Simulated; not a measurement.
Geometry optimisation: input, command and trajectory.

```yaml
crystal:
  lattice:
    - [2.8557741595, 0.0, 0.0]
    - [-1.4278870797, 2.4731729696, 0.0]
    - [0.0, 0.0, 9.86285972]
  atoms:
    - { symbol: Re, position: [0.33333333, 0.66666667, 0.60834981] }
    - { symbol: Re, position: [0.66666667, 0.33333333, 0.10834981] }
    - { symbol: Re, position: [0.66666667, 0.33333333, 0.39165019] }
    - { symbol: Re, position: [0.33333333, 0.66666667, 0.89165019] }
    - { symbol: C, position: [0.33333333, 0.66666667, 0.25] }
    - { symbol: C, position: [0.66666667, 0.33333333, 0.75] }
basis:
  ecutwfc: 420
kpoints:
  mp_grid: { grid: [12, 12, 4] }
hamiltonian:
  xc: pbe
scf:
  occupations: { method: gaussian, width: 0.1 }
output:
  forces: true
  stress: true
  eigenvalues: true
relax:
  adjacent_minimum: "off"
  f_tol: 0.01
  max_steps: 40
```

```bash
dft run input.yaml --threads 2 --pin off --max-ram 5120MiB --backend cpu --events-out ev --progress --plain --runs-dir out
```

These are results of DFT PBE, scalar-relativistic, plane waves, PAW, not measurements.

Of 5 frames 5 are shown, positions in Å and forces in eV/Å; the SCF threshold varies from step to step. The mark taken_back stands on steps that the optimiser undid.

```xyz
6
Lattice="2.8558 0.0000 0.0000 -1.4279 2.4732 0.0000 0.0000 0.0000 9.8629" Properties=species:S:1:pos:R:3:forces:R:3 pbc="T T T" step=1 free_energy_over_end_meV_per_atom=0.01
Re    0.0000    1.6488    6.0001    0.0000    0.0000    0.0360
Re    1.4279    0.8244    1.0686    0.0000    0.0000    0.0360
Re    1.4279    0.8244    3.8628    0.0000    0.0000   -0.0360
Re    0.0000    1.6488    8.7942    0.0000    0.0000   -0.0360
C     0.0000    1.6488    2.4657    0.0000    0.0000    0.0000
C     1.4279    0.8244    7.3971    0.0000    0.0000    0.0000
6
Lattice="2.8558 0.0000 0.0000 -1.4279 2.4732 0.0000 0.0000 0.0000 9.8629" Properties=species:S:1:pos:R:3:forces:R:3 pbc="T T T" step=2 free_energy_over_end_meV_per_atom=0.01 taken_back
Re    0.0000    1.6488    6.0014    0.0000    0.0000   -0.0384
Re    1.4279    0.8244    1.0700    0.0000    0.0000   -0.0384
Re    1.4279    0.8244    3.8614    0.0000    0.0000    0.0384
Re    0.0000    1.6488    8.7929    0.0000    0.0000    0.0384
C     0.0000    1.6488    2.4657    0.0000    0.0000    0.0000
C     1.4279    0.8244    7.3971    0.0000    0.0000    0.0000
6
Lattice="2.8558 0.0000 0.0000 -1.4279 2.4732 0.0000 0.0000 0.0000 9.8629" Properties=species:S:1:pos:R:3:forces:R:3 pbc="T T T" step=3 free_energy_over_end_meV_per_atom=0.01
Re    0.0000    1.6488    6.0001    0.0000    0.0000    0.0361
Re    1.4279    0.8244    1.0686    0.0000    0.0000    0.0361
Re    1.4279    0.8244    3.8628    0.0000    0.0000   -0.0361
Re    0.0000    1.6488    8.7942    0.0000    0.0000   -0.0361
C     0.0000    1.6488    2.4657    0.0000    0.0000    0.0000
C     1.4279    0.8244    7.3971    0.0000    0.0000    0.0000
6
Lattice="2.8558 0.0000 0.0000 -1.4279 2.4732 0.0000 0.0000 0.0000 9.8629" Properties=species:S:1:pos:R:3:forces:R:3 pbc="T T T" step=4 free_energy_over_end_meV_per_atom=0.01 taken_back
Re    0.0000    1.6488    6.0014    0.0000    0.0000   -0.0385
Re    1.4279    0.8244    1.0700    0.0000    0.0000   -0.0385
Re    1.4279    0.8244    3.8614    0.0000    0.0000    0.0385
Re    0.0000    1.6488    8.7929    0.0000    0.0000    0.0385
C     0.0000    1.6488    2.4657    0.0000    0.0000    0.0000
C     1.4279    0.8244    7.3971    0.0000    0.0000    0.0000
6
Lattice="2.8558 0.0000 0.0000 -1.4279 2.4732 0.0000 0.0000 0.0000 9.8629" Properties=species:S:1:pos:R:3:forces:R:3 pbc="T T T" step=5 free_energy_over_end_meV_per_atom=0.00
Re    0.0000    1.6488    6.0007    0.0000    0.0000    0.0000
Re    1.4279    0.8244    1.0693    0.0000    0.0000    0.0000
Re    1.4279    0.8244    3.8621    0.0000    0.0000    0.0000
Re    0.0000    1.6488    8.7936    0.0000    0.0000    0.0000
C     0.0000    1.6488    2.4657    0.0000    0.0000    0.0000
C     1.4279    0.8244    7.3971    0.0000    0.0000    0.0000
```

It took 9.9 s on 2 threads of INTEL(R) XEON(R) PLATINUM 8581C CPU @ 2.30GHz (Emerald Rapids), with other jobs on the host, peak memory 0.47 GiB.

Spin–orbit coupling is left out, which can shift energies with elements as heavy as these.